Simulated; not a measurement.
## Sr as a strained film

Theory: DFT PBE, scalar-relativistic, plane waves, PAW. Run with 420 eV cutoff, 12×12×4 k-mesh, Gaussian smearing of 0.10 eV, no spin polarisation.

Reference structure (relaxed):

```
Sr
1.0
     4.26272    0.00000    0.00000
    -2.13136    3.69162    0.00000
     0.00000    0.00000   13.97665
Sr
4
Direct
  0.00000 0.00000 0.00000
  0.33333 0.66667 0.25000
  0.00000 0.00000 0.50000
  0.66667 0.33333 0.75000
```

The a-b plane is strained alike in both directions, as on a substrate, while c and the atoms relax within the symmetry that the strain leaves. Stress is positive in compression; energies are free energies at the smearing used, per atom. In a metal the modulus and the response of c depend on the k mesh and the smearing, and in simple metals such as Al they can be off by tens of per cent.

| strain (%) | c (Å) | σ in plane (GPa) | ΔE (meV/atom) |
| --- | --- | --- | --- |
| -6.0 | 14.2174 | 2.33 | 42.46 |
| -4.0 | 14.1537 | 1.41 | 17.95 |
| -2.0 | 14.0755 | 0.64 | 4.32 |
| +0.0 | 13.9766 | 0.01 | 0.00 |
| +2.0 | 13.8670 | -0.51 | 3.57 |
| +4.0 | 13.7634 | -0.95 | 13.86 |
| +6.0 | 13.6795 | -1.34 | 30.15 |

Task: Get the biaxial modulus twice, from the stresses and from the energies of the innermost pair.

Result: From stress: M = −Δσ/Δε = (0.64 − (-0.51)) / 0.040 = 29 GPa. Two in-plane directions each store σε/2, so the energy density is Mε²: M = (mean ΔE)/(V ε²) = 3.94 meV / (54.985 Å³ × 0.020²) × 0.16022 GPa Å³/meV = 29 GPa. The two agree.

Task: How well does Mε², with M from the stresses, predict the outermost points?

Result: 35.6 meV predicted against 42.5 computed at -6.0 %; 35.6 meV predicted against 30.1 computed at +6.0 %. Compression costs more than stretching, the usual sign of bonds that stiffen as they shorten.

Task: How does c respond, and up to what thickness can a film with 1 % or 2 % misfit stay coherent on a thick substrate?

Result: c answers with ε_c = −0.37 ε. In an isotropic solid that ratio is 2ν/(1 − ν), so ν = r/(2 + r) = 0.16. A film of thickness h stores Mε²h per area, 2.9 mJ/m² per nm at 1 %. The Matthews–Blakeslee balance for pure edge misfit dislocations, h = b/(8πf(1 + ν)) × (ln(h/b) + 1), with b taken as the in-plane vector a = 4.26 Å, solved by iteration, gives 5.1 nm at f = 1 % and 1.8 nm at 2 %. This is an isotropic estimate in which the moduli cancel; the real Burgers vector, glide system, anisotropy and slow kinetics can shift it by a factor of a few, mostly upward.

This form isn't the element's structure at ambient conditions.

Wall time of the runs with 4 atoms in the input, where recorded: PBE single point, 12 s on one thread of Arm Neoverse V1; PBE cell relaxation (6 runs), 94 s to 2.3 min each on one thread of Arm Neoverse N1. Launch command: `dft run input.yaml --threads 1 --pin off --max-ram 2560MiB --backend cpu --events-out ev --progress --plain --runs-dir out`. This isn't a like-for-like benchmark. The hosts were shared, so the times are rough. The program was a development build.
